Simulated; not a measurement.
Band structure of LaSe

```xyz
2
Lattice="0.0000 3.0514 3.0514 3.0514 0.0000 3.0514 3.0514 3.0514 0.0000" Properties=species:S:1:pos:R:3 pbc="T T T"
La    0.0000    0.0000    0.0000
Se    3.0514    3.0514    3.0514
```

Atom numbers follow the list: La1, Se2.

The cell is the one relaxed in the Materials Project (mp-1161), not relaxed further here; entries there can be hypothetical.

Spin–orbit coupling is left out, though it moves levels of the heavy atoms by tenths of an eV or more.

Level of theory: DFT, r2SCAN, all-electron LAPW, scalar-relativistic.

Numerical set-up: a Γ-centred 12×12×12 k mesh, Fermi–Dirac smearing of 0.08 eV, basis error target 0.5 meV/atom, no spin polarisation.

Points in fractions of the reciprocal vectors of this cell: Γ (0, 0, 0), X (0.5, 0, 0.5), U (0.625, 0.25, 0.625), K (0.375, 0.375, 0.75), L (0.5, 0.5, 0.5), W (0.5, 0.25, 0.75). The path joins them by straight lines in the order Γ–X–U–K–Γ–L–W–X; legs that retrace an earlier one aren't tabulated. Energies are in eV from the Fermi level.

Question: List the levels at U between -8 and 1 eV.

Answer: -4.71, -4.24, -4.21, -0.46.

Question: List the levels at X between -8 and 1 eV.

Answer: -4.19, -3.58 (×2), -1.78.

Question: List the levels at Γ between -8 and 1 eV.

Answer: -3.38 (×3), 0.10 (×3).

Question: What is the band gap?

Answer: none: with an odd electron count and no spin polarisation the bands can't all be full, a metal in this set-up (spin order or a larger cell could open a gap).

Cost: the run behind this (2 atoms in its input) needed 37 s of wall time on one thread (processor not recorded). The program was a development build.
